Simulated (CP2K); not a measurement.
# BN at PBE/DZVP: moving one setting at a time

Which settings matter? One reference run, then one change at a time; some changes are unwise on purpose.

The COD entry's cell or inner coordinates are ideal or old and differ from later refinements, so a difference from it is no clean test against experiment.

Computed with CP2K 2026.2 (PBE/DZVP, atoms fixed, no spin polarisation, unless a step's input says otherwise).

### 1 The starting structure

Symmetry: P6_3mc, No. 186, hexagonal system. The conventional cell has a = 2.544 Å, b = 2.544 Å, c = 4.208 Å, α = 90.00°, β = 90.00°, γ = 120.00°. Around B (site symmetry 3m) lie 4 N at 1.56 to 1.58 Å. N (site symmetry 3m) is surrounded by 4 B at 1.56 to 1.58 Å.

Coordinates:

```xyz
4
Lattice="2.5439 0.0000 0.0000 -1.2720 2.2031 0.0000 0.0000 0.0000 4.2078" Properties=species:S:1:pos:R:3 pbc="T T T"
B     1.2720    0.7344    0.0009
B     0.0000    1.4687    2.1048
N     1.2720    0.7344    1.5771
N     0.0000    1.4687    3.6810
```

### 2 The reference run

A small atomic basis brings errors of its own in gap and pressure, and the grid adds noise to the pressure.

File run.inp:

```
&GLOBAL
 PROJECT run
 RUN_TYPE ENERGY_FORCE
 PRINT_LEVEL LOW
&END GLOBAL
&FORCE_EVAL
 METHOD QS
 STRESS_TENSOR ANALYTICAL
 &DFT
  BASIS_SET_FILE_NAME BASIS_MOLOPT
  POTENTIAL_FILE_NAME GTH_POTENTIALS
  &QS
   EXTRAPOLATION USE_GUESS
  &END QS
  &MGRID
   CUTOFF 500
   REL_CUTOFF 50
  &END MGRID
  &XC
   &XC_FUNCTIONAL PBE
   &END XC_FUNCTIONAL
  &END XC
  &KPOINTS
   SCHEME MONKHORST-PACK 5 5 5
   SYMMETRY F
   FULL_GRID F
  &END KPOINTS
  &SCF
   ADDED_MOS 10
   EPS_SCF 1e-6
   MAX_SCF 80
   &DIAGONALIZATION
   &END DIAGONALIZATION
   &MIXING
    METHOD BROYDEN_MIXING
    ALPHA 0.3
   &END MIXING
   &SMEAR
    METHOD FERMI_DIRAC
    ELECTRONIC_TEMPERATURE [K] 232
   &END SMEAR
   &PRINT
    &ITERATION_INFO
    &END ITERATION_INFO
   &END PRINT
  &END SCF
  &PRINT
   &BAND_STRUCTURE
    FILE_NAME bands.bs
    ADDED_MOS 6
    &KPOINT_SET
     UNITS B_VECTOR
     SPECIAL_POINT 0.00000000 0.00000000 0.00000000
     NPOINTS 0
    &END KPOINT_SET
    &KPOINT_SET
     UNITS B_VECTOR
     SPECIAL_POINT 0.50000000 0.00000000 0.00000000
     NPOINTS 0
    &END KPOINT_SET
    &KPOINT_SET
     UNITS B_VECTOR
     SPECIAL_POINT 0.33333333 0.33333333 0.00000000
     NPOINTS 0
    &END KPOINT_SET
    &KPOINT_SET
     UNITS B_VECTOR
     SPECIAL_POINT 0.00000000 0.00000000 0.50000000
     NPOINTS 0
    &END KPOINT_SET
    &KPOINT_SET
     UNITS B_VECTOR
     SPECIAL_POINT 0.50000000 0.00000000 0.50000000
     NPOINTS 0
    &END KPOINT_SET
    &KPOINT_SET
     UNITS B_VECTOR
     SPECIAL_POINT 0.33333333 0.33333333 0.50000000
     NPOINTS 0
    &END KPOINT_SET
    &KPOINT_SET
     UNITS B_VECTOR
     SPECIAL_POINT 0.10000000 0.00000000 0.00000000
     NPOINTS 0
    &END KPOINT_SET
   &END BAND_STRUCTURE
  &END PRINT
 &END DFT
 &SUBSYS
  &CELL
   A 2.54394931 0.00000000 0.00000000
   B -1.27197466 2.20312473 0.00000000
   C 0.00000000 -0.00000000 4.20781678
  &END CELL
  &COORD
   SCALED
   B 0.66666667 0.33333333 0.00020357
   B 0.33333333 0.66666667 0.50020357
   N 0.66666667 0.33333333 0.37479643
   N 0.33333333 0.66666667 0.87479643
  &END COORD
  &KIND B
   BASIS_SET DZVP-MOLOPT-SR-GTH
   POTENTIAL GTH-PBE
  &END KIND
  &KIND N
   BASIS_SET DZVP-MOLOPT-SR-GTH
   POTENTIAL GTH-PBE
  &END KIND
 &END SUBSYS
 &PRINT
  &STRESS_TENSOR
  &END STRESS_TENSOR
  &FORCES
  &END FORCES
 &END PRINT
&END FORCE_EVAL
```

The run is started by

```sh
$ cp2k.psmp -i run.inp
```

What it wrote (excerpt; [...] marks lines left out):

```text
[...]
 CP2K| version string:                                       CP2K version 2026.2
[...]
                             - Atoms:                                          4
[...]
                             - Spherical basis functions:                     52
[...]
 Number of electrons:                                                         16
[...]
     1 NoMix/Diag. 0.30E+00    1.5     1.55436078       -26.2578417788 -2.63E+01
[...]
    12 Broy./Diag. 0.30E+00    2.1     0.00000092       -25.7381164317 -2.78E-06
  *** SCF run converged in    12 steps ***
[...]
  Overlap energy of the core charge distribution:               0.00000021114109
  Self energy of the core charge distribution:                -61.82011564688084
  Core Hamiltonian energy:                                     19.16029244056309
  Hartree energy:                                              24.38114658014473
  Exchange-correlation energy:                                 -7.45944001666029
  Electronic entropic energy:                                  -0.00000000000000
  Fermi energy:                                                 0.48204959188800
  Total energy:                                               -25.73811643169222
  Total energy (extrapolated to T->0):                        -25.73811643169222
[...]
 ENERGY| Total FORCE_EVAL ( QS ) energy [hartree]            -25.738116498971898
 FORCES| Atomic forces [hartree/bohr]
 FORCES|   Atom     x               y               z               |f|
 FORCES|      1 -7.09970506E-10  2.81147188E-09 -1.18189900E-04   1.18189900E-04
 FORCES|      2  7.09973550E-10 -2.81146903E-09 -1.18189900E-04   1.18189900E-04
 FORCES|      3  2.12300170E-08  3.55398866E-08  9.27875078E-05   9.27875171E-05
 FORCES|      4 -2.12300149E-08 -3.55398818E-08  9.27875078E-05   9.27875170E-05
 FORCES| Sum     5.05360185E-15  7.67371108E-15 -5.08047842E-05
 FORCES| Total atomic force                                       5.08047842E-05
 STRESS| Analytical stress tensor [bar]
 STRESS|                        x                   y                   z
 STRESS|      x        6.23593460465E+04  -2.53743637741E+00  -4.01309732305E-09
 STRESS|      y       -2.53743637741E+00   6.23558072388E+04  -8.40996627642E-09
 STRESS|      z       -4.01309732305E-09  -8.40996627642E-09   5.92470683243E+04
 STRESS| 1/3 Trace                                             6.13207405365E+04
 STRESS| Determinant                                           2.30380291069E+14
[...]
```

It took 31 s on 2 threads of Arm Neoverse N1, shared host; peak memory 0.25 GiB.

Gap 5.28 eV; pressure 6.1 GPa.

### 3 Change: XC_FUNCTIONAL = OLYP

run.inp: that of step 2 with these lines changed.

```diff
@@ -19,3 +19,3 @@
   &XC
-   &XC_FUNCTIONAL PBE
+   &XC_FUNCTIONAL OLYP
    &END XC_FUNCTIONAL
```

The run is started by

```sh
$ cp2k.psmp -i run.inp
```

What it wrote (excerpt; [...] marks lines left out):

```text
[...]
 CP2K| version string:                                       CP2K version 2026.2
[...]
                             - Atoms:                                          4
[...]
                             - Spherical basis functions:                     52
[...]
 Number of electrons:                                                         16
[...]
     1 NoMix/Diag. 0.30E+00    1.5     1.55632101       -26.2418103178 -2.62E+01
[...]
    13 Broy./Diag. 0.30E+00    2.1     0.00000038       -25.7305770796 -9.11E-07
  *** SCF run converged in    13 steps ***
[...]
  Overlap energy of the core charge distribution:               0.00000021114109
  Self energy of the core charge distribution:                -61.82011564688084
  Core Hamiltonian energy:                                     19.22736576546161
  Hartree energy:                                              24.32628224190407
  Exchange-correlation energy:                                 -7.46410965125157
  Electronic entropic energy:                                  -0.00000000000000
  Fermi energy:                                                 0.48081890365226
  Total energy:                                               -25.73057707962565
  Total energy (extrapolated to T->0):                        -25.73057707962565
[...]
 ENERGY| Total FORCE_EVAL ( QS ) energy [hartree]            -25.730579137194681
 FORCES| Atomic forces [hartree/bohr]
 FORCES|   Atom     x               y               z               |f|
 FORCES|      1  2.79552912E-08 -1.23445147E-08 -5.15166675E-04   5.15166676E-04
 FORCES|      2 -2.79552861E-08  1.23445239E-08 -5.15166675E-04   5.15166676E-04
 FORCES|      3  7.05053124E-08  6.33852664E-09  5.34169439E-04   5.34169443E-04
 FORCES|      4 -7.05053117E-08 -6.33852719E-09  5.34169439E-04   5.34169443E-04
 FORCES| Sum     5.77082971E-15  8.58595794E-15  3.80055279E-05
 FORCES| Total atomic force                                       3.80055279E-05
[...]
```

It took 33 s on 2 threads of Arm Neoverse N1, shared host; peak memory 0.25 GiB.

Totals of another method or basis aren't compared here.

### 4 Change: ELECTRONIC_TEMPERATURE = 3000

run.inp: that of step 3 with these lines changed.

```diff
@@ -19,3 +19,3 @@
   &XC
-   &XC_FUNCTIONAL OLYP
+   &XC_FUNCTIONAL PBE
    &END XC_FUNCTIONAL
@@ -39,3 +39,3 @@
     METHOD FERMI_DIRAC
-    ELECTRONIC_TEMPERATURE [K] 232
+    ELECTRONIC_TEMPERATURE [K] 3000
    &END SMEAR
```

The run is started by

```sh
$ cp2k.psmp -i run.inp
```

What it wrote (excerpt; [...] marks lines left out):

```text
[...]
 CP2K| version string:                                       CP2K version 2026.2
[...]
                             - Atoms:                                          4
[...]
                             - Spherical basis functions:                     52
[...]
 Number of electrons:                                                         16
[...]
     1 NoMix/Diag. 0.30E+00    1.5     1.55436077       -26.2578417788 -2.63E+01
[...]
    12 Broy./Diag. 0.30E+00    2.1     0.00000092       -25.7381164457 -2.78E-06
  *** SCF run converged in    12 steps ***
[...]
  Overlap energy of the core charge distribution:               0.00000021114109
  Self energy of the core charge distribution:                -61.82011564688084
  Core Hamiltonian energy:                                     19.16029225642284
  Hartree energy:                                              24.38114685986580
  Exchange-correlation energy:                                 -7.45943992178788
  Electronic entropic energy:                                  -0.00000020447463
  Fermi energy:                                                 0.45282632218487
  Total energy:                                               -25.73811644571382
  Total energy (extrapolated to T->0):                        -25.73811634347650
[...]
 ENERGY| Total FORCE_EVAL ( QS ) energy [hartree]            -25.738116513811374
 FORCES| Atomic forces [hartree/bohr]
 FORCES|   Atom     x               y               z               |f|
 FORCES|      1 -7.10283372E-10  2.81335536E-09 -1.18101343E-04   1.18101343E-04
 FORCES|      2  7.10284993E-10 -2.81335291E-09 -1.18101343E-04   1.18101343E-04
 FORCES|      3  2.12297707E-08  3.55427420E-08  9.26989468E-05   9.26989561E-05
 FORCES|      4 -2.12297718E-08 -3.55427337E-08  9.26989468E-05   9.26989561E-05
 FORCES| Sum     5.33692431E-16  1.08110521E-14 -5.08047919E-05
 FORCES| Total atomic force                                       5.08047919E-05
[...]
```

Run time: 31 s. Hardware: 2 threads of Arm Neoverse N1, shared host; peak memory 0.25 GiB.

Against the reference run the gap moves by 0.00 eV and the energy by 0.0 meV/atom.

### 5 Change: KPOINTS = 3x3x3

run.inp: that of step 4 with these lines changed.

```diff
@@ -23,3 +23,3 @@
   &KPOINTS
-   SCHEME MONKHORST-PACK 5 5 5
+   SCHEME MONKHORST-PACK 3 3 3
    SYMMETRY F
@@ -39,3 +39,3 @@
     METHOD FERMI_DIRAC
-    ELECTRONIC_TEMPERATURE [K] 3000
+    ELECTRONIC_TEMPERATURE [K] 232
    &END SMEAR
```

The run is started by

```sh
$ cp2k.psmp -i run.inp
```

What it wrote (excerpt; [...] marks lines left out):

```text
[...]
 CP2K| version string:                                       CP2K version 2026.2
[...]
                             - Atoms:                                          4
[...]
                             - Spherical basis functions:                     52
[...]
 Number of electrons:                                                         16
[...]
     1 NoMix/Diag. 0.30E+00    0.9     1.57429106       -26.2578417788 -2.63E+01
[...]
    11 Broy./Diag. 0.30E+00    1.5     0.00000083       -25.7240560949 -2.19E-06
  *** SCF run converged in    11 steps ***
[...]
  Overlap energy of the core charge distribution:               0.00000021114109
  Self energy of the core charge distribution:                -61.82011564688084
  Core Hamiltonian energy:                                     19.22278043281336
  Hartree energy:                                              24.34183247005366
  Exchange-correlation energy:                                 -7.46855356206778
  Electronic entropic energy:                                  -0.00000000000000
  Fermi energy:                                                 0.46559772072353
  Total energy:                                               -25.72405609494052
  Total energy (extrapolated to T->0):                        -25.72405609494052
[...]
 ENERGY| Total FORCE_EVAL ( QS ) energy [hartree]            -25.724059969871202
 FORCES| Atomic forces [hartree/bohr]
 FORCES|   Atom     x               y               z               |f|
 FORCES|      1  2.09050002E-09 -7.32402938E-08 -3.33668451E-03   3.33668451E-03
 FORCES|      2 -2.09049913E-09  7.32402957E-08 -3.33668451E-03   3.33668451E-03
 FORCES|      3  2.41844760E-08 -7.81609767E-09  3.31219899E-03   3.31219899E-03
 FORCES|      4 -2.41844743E-08  7.81610458E-09  3.31219899E-03   3.31219899E-03
 FORCES| Sum     2.53547476E-15  8.82105352E-15 -4.89710382E-05
 FORCES| Total atomic force                                       4.89710382E-05
[...]
```

It took 22 s on 2 threads of Arm Neoverse N1, shared host; peak memory 0.25 GiB.

Against the reference run the gap moves by -0.05 eV and the energy by +95.6 meV/atom.

### 6 Change: EPS_SCF = 1e-9

run.inp: that of step 5 with these lines changed.

```diff
@@ -23,3 +23,3 @@
   &KPOINTS
-   SCHEME MONKHORST-PACK 3 3 3
+   SCHEME MONKHORST-PACK 5 5 5
    SYMMETRY F
@@ -29,3 +29,3 @@
    ADDED_MOS 10
-   EPS_SCF 1e-6
+   EPS_SCF 1e-9
    MAX_SCF 80
```

The run is started by

```sh
$ cp2k.psmp -i run.inp
```

What it wrote (excerpt; [...] marks lines left out):

```text
[...]
 CP2K| version string:                                       CP2K version 2026.2
[...]
                             - Atoms:                                          4
[...]
                             - Spherical basis functions:                     52
[...]
 Number of electrons:                                                         16
[...]
     1 NoMix/Diag. 0.30E+00    1.5     1.55436078       -26.2578417788 -2.63E+01
[...]
    16 Broy./Diag. 0.30E+00    2.1     8.3477E-10       -25.7381165004  3.03E-08
  *** SCF run converged in    16 steps ***
[...]
  Overlap energy of the core charge distribution:               0.00000021114109
  Self energy of the core charge distribution:                -61.82011564688084
  Core Hamiltonian energy:                                     19.16029218605249
  Hartree energy:                                              24.38114674189389
  Exchange-correlation energy:                                 -7.45943999259554
  Electronic entropic energy:                                  -0.00000000000000
  Fermi energy:                                                 0.48204959101436
  Total energy:                                               -25.73811650038891
  Total energy (extrapolated to T->0):                        -25.73811650038891
[...]
 ENERGY| Total FORCE_EVAL ( QS ) energy [hartree]            -25.738116498971902
 FORCES| Atomic forces [hartree/bohr]
 FORCES|   Atom     x               y               z               |f|
 FORCES|      1 -7.09986285E-10  2.81147925E-09 -1.18190814E-04   1.18190814E-04
 FORCES|      2  7.09987899E-10 -2.81147593E-09 -1.18190814E-04   1.18190814E-04
 FORCES|      3  2.12300065E-08  3.55398753E-08  9.27884173E-05   9.27884265E-05
 FORCES|      4 -2.12300042E-08 -3.55398707E-08  9.27884173E-05   9.27884265E-05
 FORCES| Sum     3.94235202E-15  7.87033368E-15 -5.08047933E-05
 FORCES| Total atomic force                                       5.08047933E-05
[...]
```

Wall time 39 s (2 threads of Arm Neoverse N1, shared host); peak memory 0.25 GiB.

Against the reference run the gap moves by 0.00 eV and the energy by 0.0 meV/atom.

### 7 Change: XC_FUNCTIONAL = BP

run.inp: that of step 6 with these lines changed.

```diff
@@ -19,3 +19,3 @@
   &XC
-   &XC_FUNCTIONAL PBE
+   &XC_FUNCTIONAL BP
    &END XC_FUNCTIONAL
@@ -29,3 +29,3 @@
    ADDED_MOS 10
-   EPS_SCF 1e-9
+   EPS_SCF 1e-6
    MAX_SCF 80
```

The run is started by

```sh
$ cp2k.psmp -i run.inp
```

What it wrote (excerpt; [...] marks lines left out):

```text
[...]
 CP2K| version string:                                       CP2K version 2026.2
[...]
                             - Atoms:                                          4
[...]
                             - Spherical basis functions:                     52
[...]
 Number of electrons:                                                         16
[...]
     1 NoMix/Diag. 0.30E+00    1.5     1.54794573       -26.3090134937 -2.63E+01
[...]
    11 Broy./Diag. 0.30E+00    2.1     0.00000032       -25.7986334692 -1.43E-06
  *** SCF run converged in    11 steps ***
[...]
  Overlap energy of the core charge distribution:               0.00000021114109
  Self energy of the core charge distribution:                -61.82011564688084
  Core Hamiltonian energy:                                     19.19624814544063
  Hartree energy:                                              24.35167786999445
  Exchange-correlation energy:                                 -7.52644404893619
  Electronic entropic energy:                                  -0.00000000000000
  Fermi energy:                                                 0.48103004669999
  Total energy:                                               -25.79863346924086
  Total energy (extrapolated to T->0):                        -25.79863346924086
[...]
 ENERGY| Total FORCE_EVAL ( QS ) energy [hartree]            -25.798634405264867
 FORCES| Atomic forces [hartree/bohr]
 FORCES|   Atom     x               y               z               |f|
 FORCES|      1 -1.84868247E-08  1.36922803E-08 -1.58625510E-04   1.58625512E-04
 FORCES|      2  1.84868250E-08 -1.36922806E-08 -1.58625510E-04   1.58625512E-04
 FORCES|      3 -4.02093668E-08  7.26344852E-08  2.14859242E-04   2.14859259E-04
 FORCES|      4  4.02093696E-08 -7.26344744E-08  2.14859242E-04   2.14859258E-04
 FORCES| Sum     3.17622651E-15  1.04473272E-14  1.12467465E-04
 FORCES| Total atomic force                                       1.12467465E-04
[...]
```

Wall time 29 s (2 threads of Arm Neoverse N1, shared host); peak memory 0.25 GiB.

Totals of another method or basis aren't compared here.

### 8 Change: BASIS_SET = TZVP-MOLOPT-SR-GTH

run.inp: that of step 7 with these lines changed.

```diff
@@ -19,3 +19,3 @@
   &XC
-   &XC_FUNCTIONAL BP
+   &XC_FUNCTIONAL PBE
    &END XC_FUNCTIONAL
@@ -102,3 +102,3 @@
   &KIND B
-   BASIS_SET DZVP-MOLOPT-SR-GTH
+   BASIS_SET TZVP-MOLOPT-SR-GTH
    POTENTIAL GTH-PBE
@@ -106,3 +106,3 @@
   &KIND N
-   BASIS_SET DZVP-MOLOPT-SR-GTH
+   BASIS_SET TZVP-MOLOPT-SR-GTH
    POTENTIAL GTH-PBE
```

The run is started by

```sh
$ cp2k.psmp -i run.inp
```

What it wrote:

```text
[... start of the log left out ...]
 * /| |                                                                        *
 *******************************************************************************

 ===== Routine Calling Stack =====

            3 read_qs_kind
            2 create_qs_kind_set
            1 CP2K

Program received signal SIGABRT: Process abort signal.

Backtrace for this error:
#0  0x4ebcce3cf957 in ???
#1  0x4ebceec84cac in __pthread_kill_implementation
#2  0x4ebceec2bfb7 in raise
#3  0x4ebceec15d37 in abort
#4  0x4ebcceaa2d83 in ???
#5  0x4ebcceaa4297 in ???
#6  0x4ebcce9f551b in ???
#7  0x4ebcce6dc01b in ???
#8  0x4ebcce6e4daf in ???
#9  0x4ebcce7b7903 in ???
#10  0x4ebcce673803 in ???
#11  0x4ebcce47546f in ???
#12  0x4ebcced56783 in ???
#13  0x4ebcced59d0b in ???
#14  0x4ebcce470db3 in ???
#15  0x4ebcce46ef13 in ???
#16  0x4ebceec16573 in __libc_start_call_main
#17  0x4ebceec16657 in __libc_start_main_impl
#18  0x4ebcce46f06f in ???
#19  0xffffffffffffffff in ???
```

Run time: 0.4 s. Hardware: 2 threads of Arm Neoverse N1, shared host; peak memory 0.13 GiB.

The program refused the job.

### 9 Results

| change | ends | gap (eV) | energy (meV/atom) | pressure (GPa) | time |
| --- | --- | --- | --- | --- | --- |
| none | converged | 5.28 | 0 | 6.1 | 31 s |
| XC_FUNCTIONAL = OLYP | converged | +0.24 | – | -8.5 | 33 s |
| ELECTRONIC_TEMPERATURE = 3000 | converged | 0.00 | 0.0 | 0.0 | 31 s |
| KPOINTS = 3x3x3 | converged | -0.05 | +95.6 | +1.8 | 22 s |
| EPS_SCF = 1e-9 | converged | 0.00 | 0.0 | 0.0 | 39 s |
| XC_FUNCTIONAL = BP | converged | +0.08 | – | +1.5 | 29 s |
| BASIS_SET = TZVP-MOLOPT-SR-GTH | refused | – | – | – | 0.4 s |

The first row holds values, the others changes from it. Keys are the program's: temperature in eV (tblite) or K (CP2K), cutoffs in Ry, CUTOFP in Å. Among the numerical settings, KPOINTS = 3x3x3 moves the energy most (+95.6 meV/atom). 1 of the 6 changes gave no result. The changed runs test settings; they are no properties of the crystal.
